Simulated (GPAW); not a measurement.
AlN: relaxation of cell and atoms with OLYP

The system is AlN.

```
Al N
1.0
     3.11300    0.00000    0.00000
    -1.55650    2.69594    0.00000
     0.00000    0.00000    4.98100
Al N
2 2
Cartesian
  1.5565 0.8986 2.4905
  0.0000 1.7973 0.0000
  1.5565 0.8986 4.3833
  0.0000 1.7973 1.8928
```

```
Program             : GPAW 26.7.0
Task                : relaxation of cell and atoms
Functional          : OLYP
Potentials or basis : PAW data sets generated in the run's folder for this functional
Cutoff              : 800 eV
Basis               : pw
k mesh              : 7 × 7 × 4
Occupations         : fermi-dirac, width 0.05 eV
Spin                : no spin polarisation
Target pressure     : 20 GPa
Eigensolver         : davidson
Maxiter             : 150
Optimizer           : BFGS
Fmax                : 0.02 eV/Å
Max steps           : 100
Target pressure     : 20 GPa
Convergence         : density=1e-06 energy=1e-06 eigenstates=1e-10
```

The relaxed volume is 9.81 Å³/atom. The relaxed cell is a = 3.056 Å, b = 3.056 Å, c = 4.851 Å, α = 90.00°, β = 90.00°, γ = 120.00° and the space group after relaxing (to 0.05 Å) is P6_3mc (No. 186). The energy change on relaxing (the enthalpy is what falls) is +50.9 meV/atom, the ionic steps are 10 and the pressure after relaxing is 20.1 GPa. The largest force after relaxing is 0.004 eV/Å. The band gap on the k mesh is 4.82 eV, direct.

Forces on the atoms (eV/Å):
```
Al   0.000  0.000 -0.004
Al   0.000  0.000 -0.004
N    0.000  0.000  0.004
N    0.000  0.000  0.004
```

Stress tensor (GPa, compression positive):
```
20.03  0.00  0.00
 0.00 20.03  0.00
 0.00  0.00 20.12
```

Step by step:
```csv
step,energy change (eV),largest force (eV/Å),pressure (GPa),volume (Å³)
1,0.0000,0.1436,4.98,41.80
2,0.0175,0.0906,7.24,41.37
3,0.2101,0.1222,20.41,39.20
4,0.1979,0.0544,19.82,39.28
5,0.1982,0.0151,19.85,39.28
6,0.2009,0.0301,20.00,39.26
7,0.2050,0.0427,20.21,39.22
8,0.2075,0.0402,20.32,39.20
9,0.2062,0.0205,20.21,39.21
10,0.2035,0.0044,20.06,39.23
```

Final structure:
```xyz
4
Lattice="3.0558 0.0000 0.0000 -1.5279 2.6464 0.0000 0.0000 0.0000 4.8513" Properties=species:S:1:pos:R:3 pbc="T T T"
Al    1.5279    0.8821    2.4152
Al    0.0000    1.7642   -0.0104
N     1.5279    0.8821    4.2794
N     0.0000    1.7642    1.8537
```

Levels at points of the mesh, in eV from the valence-band top:
```csv
k point,band 4,band 5,band 6,band 7,band 8,band 9,band 10,band 11,band 12,band 13
"(0.00, 0.00, 0.00)",-1.03,-1.03,-0.33,-0.33,0.00,4.82,7.25,11.33,11.62,11.62
"(0.00, 0.00, 0.50)",-3.43,-0.69,-0.69,-0.69,-0.69,7.07,7.07,11.02,11.02,11.94
```

It took 62 s on 1 thread of Intel(R) Xeon(R) 6975P-C (Granite Rapids), with other jobs on the host, peak memory 0.28 GiB.

Caveat: the real-space grid changes only in steps as the cell moves.
